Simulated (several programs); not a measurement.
SrSn2As2 (R-3m): methods side by side

A 5-atom cell of SrSn2As2 started from a crystallographic database, relaxed with r2SCAN+rVV10 in the unnamed code, was computed with several methods. Space group R-3m (No. 166), trigonal; conventional cell a = 4.226 Å, c = 26.619 Å, 27.45 Å³ an atom. Sr has 6 As at 3.13 Å; Sn has 3 As at 2.79 Å; As has 3 Sn at 2.79 Å and 3 Sr at 3.13 Å. The values are computed, spin-unpolarised, and not measurements.

```yaml
crystal:
  lattice:
    - [2.11308, 1.21999, 8.87301]
    - [-2.11308, 1.21999, 8.87301]
    - [0.00000, -2.43998, 8.87301]
  atoms:
    - { symbol: Sr, position: [0.00000, 0.00000, 0.00000] }
    - { symbol: Sn, position: [0.20869, 0.20869, 0.20869] }
    - { symbol: Sn, position: [0.79131, 0.79131, 0.79131] }
    - { symbol: As, position: [0.40712, 0.40712, 0.40712] }
    - { symbol: As, position: [0.59288, 0.59288, 0.59288] }
```

Gaps and times are for a single point on this cell; volume and bulk modulus come from each method's own relaxation or energy curve at fixed shape, which is too stiff where a cell has free coordinates or axes. Times are rough, from shared hosts (Arm Neoverse V1; Arm Neoverse V2), and each method has its own mesh and cell size. A double dagger marks a value from a curve with shape and coordinates held. A star marks a curve whose lowest point is an end point. Gaps from k meshes are read at a limited set of points (mesh, symmetry points, PBE's band edges), so each method's own least gap may be somewhat smaller. Minimal bases can be far off for gaps. Times of the plane-wave ladder aren't listed, since it ran on unlike processors and cards. Curves at held shape can't give the bulk modulus of a layered or molecular crystal, so none is listed. d marks a direct gap, i an indirect one (no mark: not told apart), a dash a value that wasn't computed or didn't pass its checks.

```
                              method              kind      gap (eV)  own volume (Å³/atom)  bulk modulus (GPa)  atoms computed  processor time
                          PBE-D3(BJ)         semilocal             –                 27.25                   –               5               –
                        r2SCAN+rVV10         semilocal             –                 27.45                   –               5               –
                              PBE-D4         semilocal             –                 27.37                   –               5               –
light PBE (260 eV and a coarse mesh)  light plane-wave             0                     –                   –               5           2.9 s
                                 PBE         semilocal  overlap 0.02                     –                   –               5               –
                                 LDA         semilocal             0                     –                   –               5               –
                      PBE/SZV (CP2K)       small basis  overlap 0.18               30.59*‡                   –               5               –
                              r2SCAN         semilocal          0.02                     –                   –               5               –
                     PBE/DZVP (CP2K)       small basis  overlap 0.02                28.91‡                   –               5               –
                             PBE+SOC         semilocal        0.04 i                     –                   –               5               –
                               HSE06            hybrid          0.01                     –                   –               5               –
```

Runs without a result: GLLB-SC (GPAW) (single point).

With PBE and r2SCAN the bands overlap or touch, or nearly. Semilocal functionals can close a real gap, so this doesn't show a metal; small gaps of other methods may in turn close between the points read or with spin-orbit coupling, and the solid may be a semimetal.

Only the rows marked +SOC include spin-orbit coupling.
